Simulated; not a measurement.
## Ge, one cell by several methods

```xyz
2
Lattice="0.0000 2.8374 2.8374 2.8374 0.0000 2.8374 2.8374 2.8374 0.0000" Properties=species:S:1:pos:R:3 pbc="T T T"
Ge    0.0000    0.0000    0.0000
Ge    1.4187    1.4187    1.4187
```

Atom numbers follow the list: Ge1, Ge2.

Structure from Materials Project entry mp-32 (possibly hypothetical), not relaxed further.

Methods: DFT, r2SCAN, PAW with the program's default frozen-core files, scalar-relativistic; DFT, r2SCAN, all-electron LAPW, scalar-relativistic.

For PAW: a Γ-centred 11×11×11 k mesh, Fermi–Dirac smearing of 0.05 eV, cutoff 500 eV, no spin polarisation; the PAW files were made with PBE, and the program remakes their frozen cores for this functional. LAPW targets a basis error of 1 meV/atom. The runs share mesh, smearing and spin set-up. Plane-wave (PAW) pressures include the program's estimate of the Pulay term.

Stress and pressure are positive in compression.

Levels count from the top of the valence band.

PAW results:

| quantity | PAW |
| --- | --- |
| pressure (GPa) | 0.00 |
| band gap (eV) | 0.355 |
| highest filled level at K (eV) | -2.735 |
| lowest empty level at K (eV) | 1.410 |
| highest filled level at L (eV) | -1.468 |
| lowest empty level at L (eV) | 0.434 |
| highest filled level at U (eV) | -2.735 |
| lowest empty level at U (eV) | 1.410 |

Q: What does full-potential LAPW give for the same quantities?

A: 
```json
{"quantity": "pressure (GPa)", "LAPW": "0.06"}
{"quantity": "band gap (eV)", "LAPW": "0.362"}
{"quantity": "highest filled level at K (eV)", "LAPW": "-2.735"}
{"quantity": "lowest empty level at K (eV)", "LAPW": "1.407"}
{"quantity": "highest filled level at L (eV)", "LAPW": "-1.468"}
{"quantity": "lowest empty level at L (eV)", "LAPW": "0.435"}
{"quantity": "highest filled level at U (eV)", "LAPW": "-2.735"}
{"quantity": "lowest empty level at U (eV)", "LAPW": "1.407"}
```

Of two timed runs behind this (inputs of 2 atoms), the shorter needed 26 s of wall time and the longer 36 s, on one thread (processor not recorded). The program was a development build.
